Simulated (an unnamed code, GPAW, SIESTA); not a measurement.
# ZrTiN2: programs and potentials compared

```
Zr Ti N
1.0
     3.15874    0.00000    0.00000
     0.00000    3.15874    0.00000
     0.00000    0.00000    4.45966
Zr Ti N
1 1 2
Direct
  0.00000 0.00000 0.00000
  0.50000 0.50000 0.50000
  0.50000 0.50000 0.00000
  0.00000 0.00000 0.50000
```

The cell comes from a database or a generator and needn't be the stable form of this composition.

Alike in all runs: task single point; functional PBEsol; k mesh 8 × 8 × 6; occupations fermi-dirac, width 0.05 eV; no spin polarisation; no spin-orbit coupling. A missing gap at this level doesn't show that the real crystal is a metal. Pressure is positive in compression and, in plane waves, holds the error of the finite cutoff.

| program and potentials | plane-wave cutoff (eV) | notes | band gap (eV) | pressure (GPa) |
| --- | --- | --- | --- | --- |
| SIESTA, files PseudoDojo sr-pbesol-0.4.1-standard, DZP (energy shift 0.003 Ry; two zetas on semicore shells) | - | atomic basis | no gap | -6.39 |
| GPAW, PAW data sets generated for this functional | 800 | - | no gap | -11.09 |
| unnamed code, all-electron LAPW, scalar-relativistic | - | - | no gap | -9.96 |

None finds a gap. The pressure spans -11.09 (GPAW, PAW data sets generated for this functional) to -6.39 GPa (SIESTA, files PseudoDojo sr-pbesol-0.4.1-standard, DZP (energy shift 0.003 Ry; two zetas on semicore shells)), with all-electron results at -9.96. Rows in atomic bases carry the error of their basis and grid, which can be large.

Differences between rows come from potentials, basis sets and numerical settings, since the functional is the same but for its coding. Runs on potential files found faulty are left out.

Wall-clock times with 4 atoms in the input: PBEsol single point in the unnamed code, 21 s on 2 threads of Arm Neoverse V2. The hosts were shared with other jobs. The unnamed code was a development build.
